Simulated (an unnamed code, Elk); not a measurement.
ScAl: computed DOS

```cif
data_structure
_symmetry_space_group_name_H-M 'Pm-3m'
_symmetry_Int_Tables_number 221
_cell_length_a 3.3703
_cell_length_b 3.3703
_cell_length_c 3.3703
_cell_angle_alpha 90.000
_cell_angle_beta 90.000
_cell_angle_gamma 90.000
_cell_volume 38.28
loop_
_atom_site_label
_atom_site_type_symbol
_atom_site_symmetry_multiplicity
_atom_site_Wyckoff_symbol
_atom_site_fract_x
_atom_site_fract_y
_atom_site_fract_z
_atom_site_occupancy
Sc1 Sc 1 b 0.50000 0.50000 0.50000 1
Al1 Al 1 a 0.00000 0.00000 0.00000 1
```

The runs use the primitive cell with vectors (3.370, 0.000, 0.000), (0.000, 3.370, 0.000), (0.000, 0.000, 3.370) Å, to which the k mesh refers.

The structure is cubic, space group Pm-3m (No. 221). The conventional cell has a = 3.370 Å, b = 3.370 Å, c = 3.370 Å, α = 90.00°, β = 90.00°, γ = 90.00°. Sc (site symmetry m-3m) is surrounded by 8 Al at 2.92 Å. Al (site symmetry m-3m) has 8 Sc at 2.92 Å as nearest neighbours.

The cell is the one relaxed in the Materials Project (mp-331), not relaxed further here; entries there can be hypothetical.

All numbers below come from DFT, PBE, all-electron APW+lo, Dirac cores, scalar-relativistic bands (Elk 11.2.3 with local patches).

Sampling and basis: a Γ-centred 10×10×10 k mesh, Fermi–Dirac smearing of 0.0544 eV, R·Kmax = 8 on the mean sphere radius, lmax = 10, no spin polarisation; Elk's stock basis has no local orbital for empty d or f shells, so empty levels can lie too high; the unnamed code's LAPW agrees with Elk's plain run of this crystal in finding no gap (where the two part, Elk's levels and gaps are left out).

Which of the resolved shells contributes most within 0.3 eV of the Fermi level?

Sc d, with 47 % of all states there; Al p follows with 4 %.

Where is the centre of the filled Sc d states between -15 eV and the top of the filled states?

-1.70 eV from the Fermi level.

Tabulate the density of states.

States per eV and cell, averaged over 0.4 eV, from -5.9 to 3.9 eV, with energies (bin centres) from the Fermi level; empty bins are left out. The partial columns, the largest 3 alone, are parts inside the muffin-tin spheres by angular momentum, or the part between the spheres (interstitial), summed over atoms of an element.
```tsv
E (eV)	total	Sc d	interstitial	Al p
-5.8	0.72	0.02	0.43	0.02
-5.4	0.77	0.04	0.45	0.02
-5.0	0.72	0.06	0.40	0.02
-4.7	0.51	0.05	0.28	0.02
-4.3	0.35	0.04	0.20	0.03
-3.9	0.38	0.04	0.23	0.04
-3.5	0.47	0.04	0.29	0.06
-3.1	0.60	0.06	0.38	0.08
-2.7	1.03	0.13	0.64	0.15
-2.3	1.67	0.28	0.99	0.26
-2.0	1.38	0.26	0.80	0.21
-1.6	1.32	0.27	0.76	0.20
-1.2	1.20	0.32	0.66	0.15
-0.8	1.18	0.43	0.59	0.11
-0.4	0.92	0.39	0.43	0.06
0.0	0.79	0.36	0.34	0.03
0.4	1.82	0.89	0.73	0.06
0.7	2.80	1.42	1.05	0.14
1.1	2.97	1.63	1.01	0.19
1.5	3.14	1.79	1.03	0.12
1.9	2.50	1.53	0.76	0.05
2.3	1.43	0.96	0.37	0.02
2.7	0.88	0.58	0.22	0.01
3.1	0.45	0.24	0.12	0.03
3.4	1.95	1.34	0.37	0.12
3.8	2.72	2.01	0.45	0.13
```

Wall times with 2 atoms in the input: unnamed code, 7.7 s on one thread (processor not recorded). Some hosts were shared with other jobs. The unnamed code was a development build.
